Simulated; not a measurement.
A plane-wave DFT run (scalar-relativistic PAW potentials unless the input names others): input and command.

```yaml
crystal:
  lattice:
    - [2.03, -2.03, 0.0]
    - [2.03, 0.0, -2.03]
    - [11.5841016151, 11.5841016151, 11.5841016151]
  atoms:
    - { symbol: W, position: [0.6666666667, 0.6666666667, 0.0584017092] }
    - { symbol: W, position: [0.0, 0.0, 0.6425356275] }
    - { symbol: W, position: [0.3333333333, 0.3333333333, 0.1752284928] }
    - { symbol: W, position: [0.6666666667, 0.6666666667, 0.4088820601] }
    - { symbol: W, position: [0.0, 0.0, 0.2920552765] }
    - { symbol: W, position: [0.3333333333, 0.3333333333, 0.5257088438] }
basis:
  ecutwfc: 420
kpoints:
  mp_grid: { grid: [19, 19, 4] }
hamiltonian:
  xc: lda
scf:
  occupations: { method: gaussian, width: 1.0 }
  max_iter: 75
output:
  forces: true
  eigenvalues: true
  stress: true
```

```bash
dft run input.yaml --threads 2 --pin off --max-ram 5120MiB --backend cpu --events-out ev --progress --plain --runs-dir out
```

Abridged log:
```
Basis set: ecut = 420 eV, 2803 PW (Γ)
Bands: 57, of which v1, the nominal top of the filled ones, is band 42 counted from 1 (41 counted from 0)
Symmetry: 12 space group operations
k-points: 150 of 1444
SCF iter   1: F=—  HF=-60774.878039 eV  |F-HF|=—  |Δ(HF+E_count)|=         —  Δρ=1.25e-2  dr2=1.51e0  ethr=1.77e-3  ⟨swp⟩=5.6  Hψ=33472  notcnv=0
SCF iter   2: F=—  HF=-60774.786818 eV  |F-HF|=—  |Δ(HF+E_count)|=   9.12e-2  Δρ=3.16e-3  dr2=3.70e-2  ethr=1.77e-3  ⟨swp⟩=1.0  Hψ=9900  notcnv=0
SCF iter   3: F=—  HF=-60774.785160 eV  |F-HF|=—  |Δ(HF+E_count)|=   1.66e-3  Δρ=1.34e-3  dr2=1.19e-2  ethr=4.40e-5  ⟨swp⟩=2.5  Hψ=16337  notcnv=0
SCF iter   4: F=—  HF=-60774.783365 eV  |F-HF|=—  |Δ(HF+E_count)|=   1.79e-3  Δρ=2.83e-4  dr2=5.30e-4  ethr=1.42e-5  ⟨swp⟩=2.0  Hψ=11105  notcnv=0
SCF iter   5: F=—  HF=-60774.783348 eV  |F-HF|=—  |Δ(HF+E_count)|=   1.76e-5  Δρ=7.76e-5  dr2=2.65e-5  ethr=6.31e-7  ⟨swp⟩=2.2  Hψ=13355  notcnv=0
SCF iter   6: F=—  HF=-60774.783345 eV  |F-HF|=—  |Δ(HF+E_count)|=   3.15e-6  Δρ=2.69e-5  dr2=2.93e-6  ethr=3.15e-8  ⟨swp⟩=2.4  Hψ=14055  notcnv=0
SCF iter   7: F=—  HF=-60774.783344 eV  |F-HF|=—  |Δ(HF+E_count)|=   4.45e-7  Δρ=7.99e-6  dr2=2.16e-7  ethr=3.48e-9  ⟨swp⟩=2.3  Hψ=13024  notcnv=0
SCF iter   8: F=-60774.783344 eV  HF=-60774.783344 eV  |F-HF|=2.35e-9  |Δ(HF+E_count)|=   2.45e-8  Δρ=2.48e-6  dr2=7.22e-9  ethr=1.19e-10  ⟨swp⟩=8.6  Hψ=36933  notcnv=0
SCF 1 converged in 8 iterations: F = -60774.783344 eV  dr2 = 7.22e-9
SCF converged after 8 iterations
Free energy (F): -60774.783344 eV
Harris-Foulkes:  -60774.783344 eV  (|F-HF|=2.35e-9)
Internal energy: -60771.110146 eV  (E = F + TS)
E sigma→0 (E₀):  -60772.946745 eV
Entropy (-TS):   -3.673198 eV (-612.200 meV/atom)
Fermi energy:    12.994727 eV
--- Forces (eV/Å), atoms counted from 1 ---
  atom   1  W      0.54049959     0.54049959     0.54049959
  atom   2  W     -0.54049959    -0.54049959    -0.54049959
  atom   3  W     -0.16198187    -0.16198187    -0.16198187
  atom   4  W     -0.01645699    -0.01645699    -0.01645699
  atom   5  W      0.01645699     0.01645699     0.01645699
  atom   6  W      0.16198187     0.16198187     0.16198187
--- Stress (GPa, compression-positive) ---
      -14.302212       2.071100       2.071100
        2.071100     -14.302212       2.071100
        2.071100       2.071100     -14.302212
  P = ⅓ Tr σ = -14.3022 GPa (-143.022 kbar)
```

**Question.** What is wrong with this input?

**Answer.** The fault is a smearing of electronvolts (scf.occupations: {"method": "gaussian", "width": 0.15} → {"method": "gaussian", "width": 1.0}, the first being the value of the sound run). Setting it back cures it. The run converged all the same, with an energy at zero smearing 13.07 meV/atom below the reference's, pressure -14.30 GPa, largest force 0.936 eV/Å, no gap on the mesh, so convergence alone doesn't show that an input is right. A reference run from the same start on usual settings converged with pressure -16.50 GPa, largest force 0.642 eV/Å, no gap on the mesh.

The run took 76 s on 2 threads of Intel(R) Xeon(R) Processor @ 2.50GHz (Skylake/Cascade Lake) (shared host), peak memory 0.99 GiB.